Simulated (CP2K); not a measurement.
HgS:

```
Hg S
1.0
     4.13778    0.00000    0.00000
     2.06889    3.58342    0.00000
     2.06889    1.19447    3.37848
Hg S
1 1
Direct
  0.00000 0.00000 0.00000
  0.75000 0.75000 0.75000
```

Measurements of this composition are mostly on another form, of space group No. 152.

Base run:

- Program: CP2K 2026.2
- Functional: PBE
- Potentials or basis: POTENTIAL_UZH Hg GTH-PBE-q12, S GTH-PBE-q6; TZVP-MOLOPT-PBE-GTH basis
- Density cutoff: 9184 eV
- k mesh: 8 × 8 × 8
- Occupations: fermi-dirac, width 0.05 eV
- Spin: no spin polarisation

Its results: band gap on the k mesh none (metal or under the smearing width); pressure 5.1 GPa.

Question: The run is repeated on the same cell with these changes: functional from PBE to BLYP. What comes out?

Answer: Band gap on the k mesh none (metal or under the smearing width); pressure 9.4 GPa.

BLYP binds less tightly than PBE, so the same cell stands under more pressure.

Caveats: spin-orbit coupling is left out, which moves the levels of the heavy elements; the basis of atomic orbitals isn't converged, which shifts pressures, moduli and gaps; the potentials were made for another functional, which shifts forces and pressure (some runs).

Wall times with 2 atoms in the input: PBE band structure, 35 s; BLYP band structure, 36 s. They ran on one thread of Arm Neoverse V2. Launch command: `OMP_NUM_THREADS=1 cp2k.psmp -i hgs_bands.inp -o hgs_bands.out`. This isn't a like-for-like benchmark. The hosts were shared, so the times are rough.
